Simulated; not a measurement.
A plane-wave DFT run (scalar-relativistic PAW potentials unless the input names others): input and command.

```yaml
crystal:
  lattice:
    - [4.9152816797, 0.0, 0.0]
    - [-2.4576408399, 4.2567588014, 0.0]
    - [0.0, 0.0, 5.4220874377]
  atoms:
    - { symbol: Si, position: [0.4661190445, 0.0, 0.6874151332] }
    - { symbol: Si, position: [0.0, 0.4661190445, 0.3540817999] }
    - { symbol: Si, position: [0.5338809555, 0.5338809555, 0.0207484666] }
    - { symbol: O, position: [0.2739841229, 0.4101484779, 0.2202283379] }
    - { symbol: O, position: [0.5898515221, 0.863835645, 0.8868950046] }
    - { symbol: O, position: [0.136164355, 0.7260158771, 0.5535616712] }
    - { symbol: O, position: [0.4101484779, 0.2739841229, 0.7797716621] }
    - { symbol: O, position: [0.863835645, 0.5898515221, 0.1131049954] }
    - { symbol: O, position: [0.7260158771, 0.136164355, 0.4464383288] }
basis:
  ecutwfc: 420
kpoints:
  mp_grid: { grid: [1, 1, 1] }
hamiltonian:
  xc: pbe
  dispersion: d3bj
scf:
  occupations: { method: gaussian, width: 0.05 }
  max_iter: 75
output:
  forces: true
  eigenvalues: true
  stress: true
```

```bash
dft run input.yaml --threads 2 --pin off --max-ram 5120MiB --backend cpu --events-out ev --progress --plain --runs-dir out
```

Abridged log:
```
Pseudopotentials: kind: paw
Pseudopotential: Si, paw, valence charge 4, recommended cutoff 420 eV (normal)
Pseudopotential: O, paw, valence charge 6, recommended cutoff 420 eV (normal)
Functional definition: PBE
Crystal: 9 atoms, lattice volume = 113.447 Å³
Basis set: ecut = 420 eV, 2209 PW (Γ), exchange–correlation on 72×72×80 points (8 copies of the dense FFT grid, shifted against one another)
Bands: 33, of which v1, the nominal top of the filled ones, is band 24 counted from 1 (23 counted from 0)
Symmetry: 3 space group operations
Space group: P32 (ITA 145), of the structure as read, at distance tolerance 4.8e-5 Å
k-points: 1
Initial density: superposition of atomic densities (neutral atoms: chi_scale 0, normalization atom), corrected by the library's trained network
Initial wavefunctions: pseudopotential atomic-orbital guess
Functional: x = pbe(κ = 0.804, μ = 0.21951497), c = pbe(β = 0.06672455)
SCF iter   1: F=—  HF=-5322.354236 eV  |F-HF|=—  |Δ(HF+E_count)|=         —  Δρ=6.14e-3  dr2=2.05e-2  ethr=1.77e-3  ⟨swp⟩=6.0  Hψ=164  notcnv=0  defer=2
SCF iter   2: F=—  HF=-5322.352922 eV  |F-HF|=—  |Δ(HF+E_count)|=   1.31e-3  Δρ=3.06e-3  dr2=4.81e-3  ethr=4.28e-5  ⟨swp⟩=3.0  Hψ=57  notcnv=0  defer=4
SCF iter   3: F=—  HF=-5322.352427 eV  |F-HF|=—  |Δ(HF+E_count)|=   4.95e-4  Δρ=8.98e-4  dr2=6.98e-4  ethr=1.00e-5  ⟨swp⟩=2.0  Hψ=47  notcnv=0
automatic band count: iteration 3 solves 29 bands in place of 33: the levels show a gap, and the empty bands left out lie too high to hold charge; the band table lists the bands solved (type scf.n_extra_bands for more)
SCF iter   4: F=—  HF=-5322.352282 eV  |F-HF|=—  |Δ(HF+E_count)|=   1.46e-4  Δρ=1.87e-4  dr2=4.82e-5  ethr=1.46e-6  ⟨swp⟩=2.0  Hψ=47  notcnv=0
SCF iter   5: F=—  HF=-5322.352297 eV  |F-HF|=—  |Δ(HF+E_count)|=   1.57e-5  Δρ=5.99e-5  dr2=4.33e-6  ethr=1.00e-7  ⟨swp⟩=3.0  Hψ=57  notcnv=0
SCF iter   6: F=—  HF=-5322.352300 eV  |F-HF|=—  |Δ(HF+E_count)|=   3.00e-6  Δρ=3.81e-5  dr2=1.25e-6  ethr=9.02e-9  ⟨swp⟩=2.0  Hψ=47  notcnv=0
SCF iter   7: F=—  HF=-5322.352300 eV  |F-HF|=—  |Δ(HF+E_count)|=   6.90e-8  Δρ=1.11e-5  dr2=1.18e-7  ethr=2.60e-9  ⟨swp⟩=2.0  Hψ=47  notcnv=0
SCF iter   8: F=-5322.352300 eV  HF=-5322.352300 eV  |F-HF|=5.63e-9  |Δ(HF+E_count)|=   9.99e-8  Δρ=1.74e-6  dr2=3.79e-9  ethr=2.08e-10  ⟨swp⟩=6.0  Hψ=127  notcnv=0
SCF 1 converged in 8 iterations: F = -5322.352300 eV  dr2 = 3.79e-9
SCF converged after 8 iterations
Free energy (F): -5322.352300 eV
Harris-Foulkes:  -5322.352300 eV  (|F-HF|=5.63e-9)
Internal energy: -5322.352300 eV  (E = F + TS)
E sigma→0 (E₀):  -5322.352300 eV
Fermi energy:    5.287046 eV
  E_disp       = -1.284700  (pairwise vdW)
--- Forces (eV/Å), atoms counted from 1 ---
  atom   1  Si    -0.95662899     0.37831221    -3.62282715
  atom   2  Si     0.15068651    -1.01762112    -3.62282715
  atom   3  Si     0.80594248     0.63930890    -3.62282715
  atom   4  O     -2.41069505    -1.09308595     2.57795194
  atom   5  O      2.15198772    -1.54118018     2.57795194
  atom   6  O      0.25870733     2.63426613     2.57795194
  atom   7  O     -0.93832257     0.86030577     1.04486981
  atom   8  O      1.21420793     0.38245830     1.04486981
  atom   9  O     -0.27588536    -1.24276406     1.04486981
--- Stress (GPa, compression-positive) ---
        1.263545      -0.000003       0.000000
        0.000003       1.263545       0.000000
        0.000000       0.000000      -0.218945
  P = ⅓ Tr σ = 0.7694 GPa (7.694 kbar)
```

Problem. Find the fault.

Solution. The fault is one k-point for a small cell (kpoints.mp_grid.grid: [6, 6, 4] → [1, 1, 1], the first being the value of the sound run). Setting it back cures it. The run converged all the same, with an energy at zero smearing 53.77 meV/atom above the reference's, pressure 0.77 GPa, largest force 3.766 eV/Å, gap on the mesh 6.05 eV, so convergence alone doesn't show that an input is right. A reference run from the same start on usual settings converged with pressure 2.24 GPa, largest force 3.781 eV/Å, gap on the mesh 5.79 eV.

The run took 0.42 s on 2 threads of Intel(R) Xeon(R) Platinum 8488C (Sapphire Rapids) (shared host), peak memory 0.35 GiB.